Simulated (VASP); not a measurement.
# MoSe2 in VASP: settings compared

One slab, MoSe2, is run at these levels: LDA, BLYP; tasks: single point.

Everything below comes from runs of VASP 6.6.1. Logs are shortened: lines on timing, memory, paths and dates and some standing lists are left out, and cuts for length are marked.

### 1 The structure

The cell holds a slab with vacuum, 6 atoms: a = 3.321 Å, b = 3.321 Å, c = 22.894 Å, α = 90.00°, β = 90.00°, γ = 120.00°.

### 2 Single point, LDA

INCAR

```
  ALGO = Fast
  EDIFF = 1E-6
  ENCUT = 520
  ISIF = 2
  ISMEAR = -1
  LASPH = T
  LCHARG = T
  LELF = T
  LREAL = F
  LVHAR = T
  LWAVE = F
  NBANDS = 35
  NELM = 100
  PREC = Accurate
  SIGMA = 0.1
```

KPOINTS

```
k-points
0
Gamma
  9 9 2
```

POSCAR

```
MoSe2
1.0
    3.3210600000      0.0000000000      0.0000000000
   -1.6605300000      2.8761200000      0.0000000000
    0.0000000000      0.0000000000     22.8938100000
Mo Se
2 4
Direct
    0.6666666667      0.3333333333      0.1480400000
    0.3333333333      0.6666666667      0.8519600000
    0.3333333333      0.6666666667      0.2202400000
    0.6666666667      0.3333333333      0.9242400000
    0.3333333333      0.6666666667      0.0757600000
    0.6666666667      0.3333333333      0.7797600000
```

Potentials or basis: VASP PAW LDA potentials, release 64 (Mo_sv, Se).

Launch:

```sh
$ cat potpaw_LDA.64/Mo_sv/POTCAR potpaw_LDA.64/Se/POTCAR > POTCAR
$ mpirun -np 1 vasp_std > vasp.out
```

OUTCAR:

```text
EDIFF = 1E-6
   ENCUT = 520
   ISIF = 2
   ISMEAR = -1
   LASPH = T
   LREAL = F
   NELM = 100
   PREC = Accurate

 ion  position               nearest neighbor table
   1  0.667  0.333  0.148-   3 2.53   3 2.53   3 2.53   5 2.53   5 2.53   5 2.53
   2  0.333  0.667  0.852-   6 2.53   6 2.53   6 2.53   4 2.53   4 2.53   4 2.53
   3  0.333  0.667  0.220-   1 2.53   1 2.53   1 2.53
   4  0.667  0.333  0.924-   2 2.53   2 2.53   2 2.53
   5  0.333  0.667  0.076-   1 2.53   1 2.53   1 2.53
   6  0.667  0.333  0.780-   2 2.53   2 2.53   2 2.53

  LATTYP: Found a hexagonal cell.
 ALAT       =     3.3210600000
 C/A-ratio  =     6.8935249589

  Lattice vectors:

 A1 = (   3.3210600000,   0.0000000000,   0.0000000000)
 A2 = (  -1.6605300000,   2.8761200000,   0.0000000000)
 A3 = (   0.0000000000,   0.0000000000,  22.8938100000)

Analysis of symmetry for initial positions (statically):
=====================================================================
 Subroutine PRICEL returns:
 Original cell was already a primitive cell.

 Routine SETGRP: Setting up the symmetry group for a
 hexagonal supercell.

 Subroutine GETGRP returns: Found 12 space group operations
 (whereof 12 operations were pure point group operations)
 out of a pool of 24 trial point group operations.

The static configuration has the point symmetry D_3d.

Analysis of symmetry for dynamics (positions and initial velocities):
=====================================================================
 Subroutine PRICEL returns:
 Original cell was already a primitive cell.

 Routine SETGRP: Setting up the symmetry group for a
 hexagonal supercell.

 Subroutine GETGRP returns: Found 12 space group operations
 (whereof 12 operations were pure point group operations)
 out of a pool of 24 trial point group operations.

The dynamic configuration has the point symmetry D_3d.

 Subroutine INISYM returns: Found 12 space group operations
 (whereof 12 operations are pure point group operations),
 and found     1 'primitive' translations

----------------------------------------------------------------------------------------

                                     Primitive cell

  volume of cell :     218.6763

  direct lattice vectors                    reciprocal lattice vectors
     3.321060000  0.000000000  0.000000000     0.301108682  0.173845319  0.000000000
    -1.660530000  2.876120000  0.000000000     0.000000000  0.347690639  0.000000000
     0.000000000  0.000000000 22.893810000     0.000000000  0.000000000  0.043679929

  length of vectors
     3.321060000  3.321057984 22.893810000     0.347690428  0.347690639  0.043679929

  position of ions in fractional coordinates (direct lattice)
     0.666666667  0.333333333  0.148040000
     0.333333333  0.666666667  0.851960000
     0.333333333  0.666666667  0.220240000
     0.666666667  0.333333333  0.924240000
     0.333333333  0.666666667  0.075760000
     0.666666667  0.333333333  0.779760000

  ion indices of the primitive-cell ions
   primitive index   ion index
                 1           1
                 2           2
                 3           3
                 4           4
                 5           5
                 6           6

----------------------------------------------------------------------------------------

 KPOINTS: k-points

Automatic generation of k-mesh.
 Grid dimensions read from file:
 generate k-points for:    9    9    2

 Generating k-lattice:

  Cartesian coordinates                     Fractional coordinates (reciprocal lattice)
     0.033456520  0.019316147  0.000000000     0.111111111  0.000000000  0.000000000
     0.000000000  0.038632293  0.000000000     0.000000000  0.111111111  0.000000000
     0.000000000  0.000000000  0.021839965     0.000000000  0.000000000  0.500000000

  Length of vectors
     0.038632270  0.038632293  0.021839965

  Shift w.r.t. Gamma in fractional coordinates (k-lattice)
     0.000000000  0.000000000  0.000000000

 Subroutine IBZKPT returns following result:
 ===========================================

 Found     24 irreducible k-points:

 Following reciprocal coordinates:
            Coordinates               Weight
  0.000000  0.000000  0.000000      1.000000
  0.111111 -0.000000  0.000000      6.000000
  0.222222 -0.000000  0.000000      6.000000
  0.333333 -0.000000  0.000000      6.000000
  0.444444 -0.000000  0.000000      6.000000
  0.111111  0.111111  0.000000      6.000000
[... 16 lines left out ...]
  0.333333  0.222222  0.500000     12.000000
  0.333333  0.333333  0.500000      2.000000
   k-points           NKPTS =     24   k-points in BZ     NKDIM =     24   number of bands    NBANDS=     35
   number of dos      NEDOS =    301   number of ions     NIONS =      6
   total plane-waves  NPLWV = 141120
   dimension x,y,z NGX =    28 NGY =   28 NGZ =  180
   dimension x,y,z NGXF=    56 NGYF=   56 NGZF=  360
   ions per type =               2   4
   NGX,Y,Z   is equivalent  to a cutoff of  14.02, 14.02, 13.07 a.u.
   NGXF,Y,Z  is equivalent  to a cutoff of  28.03, 28.03, 26.14 a.u.
 SYSTEM =  unknown system
   PREC   = accura    normal or accurate (medium, high low for compatibility)
   ISTART =      0    job   : 0-new  1-cont  2-samecut
   ICHARG =      2    charge: 1-file 2-atom 10-const
   ISPIN  =      1    spin polarized calculation?
   LNONCOLLINEAR =      F non collinear calculations
   LSORBIT =      F    spin-orbit coupling
   LASPH  =      T    aspherical Exc in radial PAW
   ENCUT  =  520.0 eV  38.22 Ry    6.18 a.u.   6.17  6.17 42.57*2*pi/ulx,y,z
   NELM   =    100;   NELMIN=  2; NELMDL= -5     # of ELM steps
   EDIFF  = 0.1E-05   stopping-criterion for ELM
   LREAL  =      F    real-space projection
   EDIFFG = 0.1E-04   stopping-criterion for IOM
   NSW    =      0    number of steps for IOM
   IBRION =     -1    ionic relax: 0-MD 1-quasi-New 2-CG
   NFREE  =      0    steps in history (QN), initial steepest desc. (CG)
   ISIF   =      2    stress and relaxation
   ISYM   =      2    0-nonsym 1-usesym 2-fastsym
   POTIM  = 0.5000    time-step for ionic-motion
   TEBEG  =    0.0;   TEEND  =   0.0 temperature during run
   PSTRESS=    0.0 pullay stress
   NELECT =      52.0000    total number of electrons
   NUPDOWN=      -1.0000    fix difference up-down
   EMIN   =  10.00;   EMAX   =-10.00  energy-range for DOS
   EFERMI =   0.00;   METHOD = LEGACY
   ISMEAR =    -1;   SIGMA  =   0.10  broadening in eV -4-tet -1-fermi 0-gaus
   EFERMI_NEDOS =   21; number of points for ismear=-14 and -15
   IALGO  =     68    algorithm
   IMIX   =      4    mixing-type and parameters
     AMIX     =   0.40;   BMIX     =  1.00
     AMIX_MAG =   1.60;   BMIX_MAG =  1.00
  volume/ion in A,a.u.               =      36.45       245.95
  Fermi-wavevector in a.u.,A,eV,Ry     =   1.014243  1.916641 13.996161  1.028689
  Thomas-Fermi vector in A             =   2.147459
   LORBIT       =      0    0 simple, 1 ext, 2 COOP (PROOUT), +10 PAW based schemes
   GGA     = CA    functional components
   LHFCALC =     F    Hartree Fock is set to
   AEXX    =    0.0000 exact exchange contribution
   IVDW    =     0    specifies the selected vdW correction
   LEPSILON=     F    determine dielectric tensor
   LRPA    =     F    only Hartree local field effects (RPA)
 non-spin polarized calculation
 RMM-DIIS sequential band-by-band and
  energy-cutoff  :      520.00
  volume of cell :      218.68
 maximum number of plane-waves:      5910
 NGX is ok and might be reduce to    28
   NGX = 13   NGY = 13   NGZ = 85

 number of electron      51.9999998 magnetization

 Free energy of the ion-electron system (eV)
  ---------------------------------------------------
  ext. energy  EPLUGINS =         0.00000000
  ---------------------------------------------------
  free energy    TOTEN  =       -45.02822943 eV

  energy without entropy =      -45.02771795  energy(sigma->0) =      -45.02797369

 E-fermi :   1.5486     XC(G=0):  -6.6288

 val. band max:        0.9796747294   @ k =   0.0000   0.0000   0.0000
 cond. band min:       2.2371541706   @ k =   0.3333   0.3333   0.0000
 fundamental gap:      1.2574794412
 Fermi energy:         1.5485619697

 k-point     1 :       0.0000    0.0000    0.0000
  band No.  band energies     occupation
      1     -59.6423      2.00000
      2     -59.6423      2.00000
      3     -33.9843      2.00000
      4     -33.9843      2.00000
      5     -33.8144      2.00000
      6     -33.8144      2.00000
[... 27 lines left out ...]
     34       3.9602      0.00000
     35       5.7677      0.00000

 k-point     2 :       0.1111   -0.0000    0.0000
  band No.  band energies     occupation
      1     -59.6397      2.00000
      2     -59.6397      2.00000
      3     -33.9782      2.00000
      4     -33.9782      2.00000
      5     -33.8437      2.00000
      6     -33.8437      2.00000
[... 27 lines left out ...]
     34       3.9324      0.00000
     35       6.0913      0.00000

 k-point     3 :       0.2222   -0.0000    0.0000
  band No.  band energies     occupation
      1     -59.6331      2.00000
      2     -59.6331      2.00000
      3     -33.9627      2.00000
      4     -33.9627      2.00000
      5     -33.9173      2.00000
      6     -33.9173      2.00000
[... 27 lines left out ...]
     34       4.4155      0.00000
     35       6.9102      0.00000
[... 723 lines left out ...]
 k-point    23 :       0.3333    0.2222    0.5000
  band No.  band energies     occupation
      1     -59.6186      2.00000
      2     -59.6186      2.00000
      3     -34.0240      2.00000
      4     -34.0240      2.00000
      5     -33.9288      2.00000
      6     -33.9288      2.00000
[... 27 lines left out ...]
     34       5.1181      0.00000
     35       7.0293      0.00000

 k-point    24 :       0.3333    0.3333    0.5000
  band No.  band energies     occupation
      1     -59.6173      2.00000
      2     -59.6173      2.00000
      3     -34.0008      2.00000
      4     -34.0008      2.00000
      5     -33.9699      2.00000
      6     -33.9699      2.00000
[... 27 lines left out ...]
     34       5.1360      0.00000
     35       6.9908      0.00000

------------------------ aborting loop because EDIFF is reached ----------------------------------------

  FORCE on cell =-STRESS in cart. coord.  units (eV):
  Direction    XX          YY          ZZ          XY          YZ          ZX
  --------------------------------------------------------------------------------------
  -------------------------------------------------------------------------------------
  Total       -4.4344978     -4.4344906     -2.6607567      0.0000000      0.0000000     -0.0000000
  in kB      -32.4902631    -32.4902105    -19.4945831      0.0000000      0.0000000     -0.0000000
  external PRESSURE =     -28.1583522 kB  Pullay stress =       0.0000000 kB

 VOLUME and BASIS-vectors are now :
 -----------------------------------------------------------------------------
  energy-cutoff  :      520.00
  volume of cell :      218.68
      direct lattice vectors                 reciprocal lattice vectors
     3.321060000  0.000000000  0.000000000     0.301108682  0.173845319  0.000000000
    -1.660530000  2.876120000  0.000000000     0.000000000  0.347690639  0.000000000
     0.000000000  0.000000000 22.893810000     0.000000000  0.000000000  0.043679929

 POSITION                                       TOTAL-FORCE (eV/Angst)
 -----------------------------------------------------------------------------------
      1.66053      0.95871      3.38920         0.000000      0.000000     -0.008498
     -0.00000      1.91741     19.50461        -0.000000     -0.000000      0.008498
     -0.00000      1.91741      5.04213         0.000000     -0.000000     -0.344028
      1.66053      0.95871     21.15937         0.000000     -0.000000     -0.254716
     -0.00000      1.91741      1.73444        -0.000000      0.000000      0.254716
      1.66053      0.95871     17.85168        -0.000000      0.000000      0.344028
 -----------------------------------------------------------------------------------
    total drift:                               -0.000000      0.000000     -0.000000

  FREE ENERGIE OF THE ION-ELECTRON SYSTEM (eV)
  ---------------------------------------------------
  free  energy   TOTEN  =       -45.0282294289 eV

  energy  without entropy=      -45.0277179538  energy(sigma->0) =      -45.02797369
```

Wall time 6.8 min (1 thread of AMD EPYC 7R13 (Zen 3), shared host); peak memory 0.34 GiB.

Results:

```yaml
Free_energy: -45.0282 eV
Largest_force: 0.344 eV/Å
Band_gap_on_the_k_mesh: 1.26 eV, indirect (least direct gap 1.40 eV)
```

Forces on the atoms (eV/Å):
```
Mo   0.000  0.000 -0.008
Mo   0.000  0.000  0.008
Se   0.000  0.000 -0.344
Se   0.000  0.000 -0.255
Se   0.000  0.000  0.255
Se   0.000  0.000  0.344
```

Levels at points of the mesh, in eV from the valence-band top:
| k point | band 24 | band 25 | band 26 | band 27 | band 28 | band 29 |
| --- | --- | --- | --- | --- | --- | --- |
| (0.00, 0.00, 0.00) | -1.35 | -0.49 | 0.00 | 2.67 | 2.67 | 2.69 |
| (0.00, 0.00, 0.50) | -1.35 | -0.49 | 0.00 | 2.67 | 2.67 | 2.69 |

### 3 Single point, BLYP

INCAR

```
PREC = Accurate
ENCUT = 520
EDIFF = 1E-6
ISMEAR = -1
SIGMA = 0.1
LREAL = False
LASPH = True
NELM = 100
ALGO = Fast
ISIF = 2
LWAVE = False
LCHARG = False
GGA = B5
ALDAX = 1.0
AGGAX = 1.0
AGGAC = 1.0
ALDAC = 0.0
NBANDS = 35
```

KPOINTS

```
regular mesh
0
Gamma
  9 9 2
```

POSCAR is that of step 2.

Potentials or basis: VASP PAW PBE potentials, release 64 (Mo_sv, Se).

Launch:

```sh
$ cat potpaw_PBE.64/Mo_sv/POTCAR potpaw_PBE.64/Se/POTCAR > POTCAR
$ mpirun -np 1 vasp_std > vasp.out
```

It took 8.2 min on 1 thread of AMD EPYC 7R13 (Zen 3), shared host; peak memory 0.42 GiB.

Results (log left out):

| Property | Result |
| --- | --- |
| Free energy | -34.7109 eV |
| Largest force | 0.818 eV/Å |
| Band gap on the k mesh | 1.26 eV, indirect (least direct gap 1.40 eV) |

Forces in eV/Å, atoms in the order of the input:
```
Mo   0.000  0.000 -0.001
Mo   0.000  0.000  0.001
Se   0.000  0.000  0.818
Se   0.000  0.000  0.679
Se   0.000  0.000 -0.679
Se   0.000  0.000 -0.818
```

Levels at points of the mesh, in eV from the valence-band top:
```tsv
k point	band 22	band 23	band 24	band 25	band 26	band 27	band 28	band 29	band 30	band 31
(0.00, 0.00, 0.00)	-1.36	-1.35	-1.35	-0.47	0.00	2.67	2.67	2.69	2.69	2.89
(0.00, 0.00, 0.50)	-1.36	-1.35	-1.35	-0.47	0.00	2.67	2.67	2.69	2.69	2.89
```

Caveat: the PAW data sets were made with another functional, which shifts forces and pressure a little.
